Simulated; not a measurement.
In3GaN4: Coordination and 14N quadrupole coupling

Cell: a Materials Project structure (computed, not necessarily an observed phase), atoms as given.

```cif
data_In3GaN4
_symmetry_space_group_name_H-M 'P6_3mc'
_symmetry_Int_Tables_number 186
_cell_length_a 6.9715
_cell_length_b 6.9715
_cell_length_c 5.6681
_cell_angle_alpha 90.000
_cell_angle_beta 90.000
_cell_angle_gamma 120.000
loop_
_atom_site_label
_atom_site_type_symbol
_atom_site_symmetry_multiplicity
_atom_site_Wyckoff_symbol
_atom_site_fract_x
_atom_site_fract_y
_atom_site_fract_z
In In 6 c 0.1696 0.8304 0.4991
Ga Ga 2 b 0.6667 0.3333 0.4994
N9 N 6 c 0.1770 0.8230 0.8858
N12 N 2 b 0.6667 0.3333 0.8461
```

One atom of each set is listed.

Method: Kohn–Sham DFT, PBE, plane waves and PAW, scalar-relativistic, 420 eV cutoff, Γ-centred 6×6×6 k-points, Fermi–Dirac smearing 0.05 eV.

Q(14N) = 20.44 mb.

Question: Rank these N sites by |C_Q|, smallest first.
A. N12: 1 Ga at 1.97 Å, 3 In at 2.16 Å
B. N9: 1 Ga at 2.00 Å, 3 In at 2.19 Å

Answer: B (0.380 MHz, η = 0.43), A (0.445 MHz, η = 0.00).

An axis of threefold or higher order runs through N12, so V_zz lies along it and η is zero.

With no gap above 0.1 eV, as in a metal, the gradients can converge slowly in k. Without spin–orbit coupling (the program notes it for In) the gradients can shift by some per cent, and by up to a factor of two, as the program warns. Semilocal functionals make gaps too small and can close them, so the real compound need not be a metal.

Run time: the run behind this (16 atoms in its input) took 1.8 min of wall time on one thread of Arm Neoverse V1. The command was `dft run input.yaml --threads 1 --pin off --max-ram 2560MiB --backend cpu --events-out ev --progress --plain --runs-dir out`. The host was shared with other jobs. The program was a development build.
